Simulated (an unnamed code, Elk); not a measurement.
**ZrO$_{2}$: Kohn–Sham core eigenvalues**

```yaml
crystal:
  lattice:
    - [3.59610, 0.00000, 0.00000]
    - [0.00000, 3.59610, 0.00000]
    - [0.00000, 0.00000, 5.17700]
  atoms:
    - { symbol: Zr, position: [0.00000, 0.00000, 0.00000] }
    - { symbol: Zr, position: [0.50000, 0.50000, 0.50000] }
    - { symbol: O, position: [0.00000, 0.50000, 0.20300] }
    - { symbol: O, position: [0.00000, 0.50000, 0.70300] }
    - { symbol: O, position: [0.50000, 0.00000, 0.29700] }
    - { symbol: O, position: [0.50000, 0.00000, 0.79700] }
```

Atoms are numbered in the order listed.

The geometry is COD entry 2300612, unchecked; take it as a test cell.

The calculation used DFT, PBE, all-electron APW+lo, Dirac cores, scalar-relativistic bands in Elk 11.2.3 with local patches.

The runs use a Γ-centred 6×6×4 k mesh, Fermi–Dirac smearing of 0.0136 eV, R·Kmax = 7.5 on the mean sphere radius, lmax = 10, no spin polarisation; the unnamed code's LAPW agrees with Elk's plain run of this crystal within 0.15 eV in the gap (where the two part, Elk's levels and gaps are left out).

Levels are Kohn–Sham eigenvalues in eV below the valence-band top. Cores are solved by the Dirac equation on point nuclei, without Breit or QED terms; the bands are scalar-relativistic. These are initial-state values: measured binding energies are usually larger (except deep s levels of the heaviest atoms), while splittings and shifts carry over better.

Zr1 (sphere radius 2.13 bohr, 36.65 e inside): 1s 17810.3, 2s 2461.4, 2p1/2 2252.5, 2p3/2 2166.6, 3s 397.50, 3p1/2 319.75, 3p3/2 306.08, 3d3/2 169.06, 3d5/2 166.56

Question: List the core levels of O3.

Answer: 1s 503.61.

Shifts from these values (positive: deeper below the valence-band top) under changes of the run:

```csv
change,Zr1 1s (eV),Zr1 3d5/2 (eV),O3 1s (eV)
volume scaled by 0.96,-0.33,-0.30,-0.07
volume scaled by 0.99,-0.09,-0.08,-0.03
volume scaled by 1.02,+0.14,+0.12,+0.01
volume scaled by 1.06,+0.44,+0.41,+0.09
volume scaled by 0.94,-0.49,-0.45,-0.10
volume scaled by 0.98,-0.17,-0.15,-0.04
volume scaled by 1.01,+0.06,+0.06,0.00
volume scaled by 1.04,+0.29,+0.27,+0.05
```

Wall time of the runs with 6 atoms in the input: unnamed code, 33 s on 2 threads of Intel Xeon 6975P-C (Granite Rapids). The hosts were shared with other jobs. The unnamed code was a development build.
